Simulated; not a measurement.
# Computed properties of RbO

```
Rb O
1.0
    -2.09340    2.98839    3.53831
     2.09340   -2.98839    3.53831
     2.09340    2.98839   -3.53831
Rb O
2 2
Direct
  0.25626 0.25626 0.00000
  0.74374 0.74374 0.00000
  0.62688 0.00000 0.62688
  0.37312 0.00000 0.37312
```

Atom numbers follow the list: Rb1, Rb2, O3, O4.

Structure from Materials Project entry mp-7895 (possibly hypothetical), not relaxed further.

Methods: DFT, r2SCAN, all-electron LAPW, scalar-relativistic; DFT, r2SCAN, PAW with the program's default frozen-core files, scalar-relativistic.

For LAPW: a Γ-centred 8×8×8 k mesh, Fermi–Dirac smearing of 0.02 eV, basis error target 1 meV/atom, no spin polarisation. PAW takes a cutoff of 500 eV at this cell (files made with PBE, cores remade for this functional). The runs share mesh, smearing and spin set-up. Values come from LAPW unless marked.

- Pressure at this cell: -0.16 GPa
- Band gap: 2.27 eV
- Stress xx, yy, zz (compression positive): -0.10, -0.30, -0.09 GPa
- Largest force: 0.163 eV/Å on O3
- Smallest direct gap on the path: 2.37 eV
- Löwdin charges (with 0.25 e of the cell spilling out of the atomic basis, so their sizes and signs hang on that basis): Rb1 0.87, O3 -0.75 e
- Bader charges (from the PAW run): Rb1 +0.82, O3 -0.82 e
- Volume per atom: 22.14 Å³

Time and hardware: of two timed runs behind this (inputs of 4 atoms), the shorter took 68 s of wall time and the longer 5.9 min, on one thread (processor not recorded). Launch command: `dft run input.yaml --threads 1 --pin off --max-ram 3072MiB --backend cpu --events-out ev --progress --plain --runs-dir out`. The program was a development build.
